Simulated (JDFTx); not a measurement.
GaP:

```
Ga P
1.0
     3.84172    0.00000    0.00000
    -1.92086    3.32703    0.00000
     0.00000    0.00000    6.33293
Ga P
2 2
Direct
  0.33333 0.66667 0.00005
  0.66667 0.33333 0.50005
  0.33333 0.66667 0.37395
  0.66667 0.33333 0.87395
```

Measurements of this composition are mostly on another form, of space group No. 216.

| Property | Result |
| --- | --- |
| Program | JDFTx 1.7.0 (patched build) |
| Task | relaxation of cell and atoms |
| Functional | RPBE |
| Potentials or basis | PseudoDojo-SR-PBE-0.5-standard with smoothed tails |
| Cutoff | 1088 eV |
| Density cutoff | 8708 eV |
| k mesh | 6 × 6 × 3 |
| Occupations | fermi-dirac, width 0.05 eV |
| Spin | no spin polarisation |

At the start: pressure 4.7 GPa; volume 20.24 Å³/atom.

Problem. How do energy, volume and symmetry change on relaxing?

Solution. Over 6 steps the energy falls by 16.8 meV/atom and the volume is 21.43 Å³/atom (+5.9 %); space group P6_3mc (No. 186, to 0.05 Å).

Step by step:
| step | energy change (eV) | largest force (eV/Å) | pressure (GPa) | volume (Å³) |
| --- | --- | --- | --- | --- |
| 1 | 0.0000 | 0.0079 | 4.74 | 80.94 |
| 2 | -0.0253 | 0.0019 | 3.66 | 81.91 |
| 3 | -0.0667 | 0.0111 | 0.29 | 85.36 |
| 4 | -0.0670 | 0.0143 | 0.01 | 85.69 |
| 5 | -0.0671 | 0.0114 | -0.03 | 85.74 |
| 6 | -0.0671 | 0.0028 | -0.02 | 85.72 |

Final structure:
```
CELL_PARAMETERS angstrom
3.91766 0.00000 0.00000
-1.95883 3.39279 0.00000
0.00000 0.00000 6.44903
ATOMIC_POSITIONS crystal
Ga 0.33333 0.66667 0.99990
Ga 0.66667 0.33333 0.49990
P 0.33333 0.66667 0.37410
P 0.66667 0.33333 0.87410
```

Caveat: the potentials were made for another functional, which shifts forces and pressure; an odd mesh through Γ misses points on the zone boundary, where band edges often lie.

Timing: the RPBE cell relaxation behind this (4 atoms in its input) took 7.1 min of wall time on one thread of Intel Xeon Platinum 8375C (Ice Lake). Command: `jdftx -c 1 -i GaP.in -o GaP.out`. The host was shared, so the time is rough.
